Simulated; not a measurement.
Calculated ¹²⁷I nuclear quadrupole resonance for H7IN2

Cell: a Materials Project structure (computed, not necessarily an observed phase).

Space group Pbcn (No. 60); a = 7.3909, b = 7.3984, c = 9.6368 Å.

```
site  Wyckoff  site symmetry       x       y       z
  H1       4a             -1  0.5000  0.5000  0.0000
  H5       8d              1  0.3284  0.6555  0.9095
 H13       8d              1  0.2684  0.5827  0.0648
 H21       8d              1  0.4250  0.7397  0.0504
   I       4c            .2.  0.0000  0.5000  0.7500
   N       8d              1  0.3759  0.6242  0.0058
```

One atom of each set is listed.

Method: Kohn–Sham DFT, PBE, plane waves and PAW, scalar-relativistic, 420 eV cutoff, Γ-centred 4×4×3 k-points, Fermi–Dirac smearing 0.02 eV.

¹²⁷I: I = 5/2, Q = -688.2 mb (year-2017 value). Static lattice, zero field.

Question: The simulated lines lie at 15.7, 27.9 MHz. What are |C_Q|, η and |V_zz| at I?

Answer: For I = 5/2 and η = 0 the lines are 3|C_Q|/20 and twice that; η pulls their ratio below 2. Here |C_Q| = 94.8 MHz, η = 0.32 and |V_zz| = 5.70 × 10²¹ V/m². The calculation gives V_zz positive; the lines don't show the sign. The site has 8 N at 3.76–3.83 Å.

The largest force is 0.3 eV/Å, so the atoms aren't at the calculated equilibrium and relaxing them would move these values. Without spin–orbit coupling the gradients at and beside I can be off by some per cent, at some sites by more.

Cost: the run behind this (40 atoms in its input) took 1.9 min (wall time) on one thread of Arm Neoverse V1. Launch command: `dft run input.yaml --threads 1 --pin off --max-ram 2560MiB --backend cpu --events-out ev --progress --plain --runs-dir out`. The host was shared with other jobs. The program was a development build.
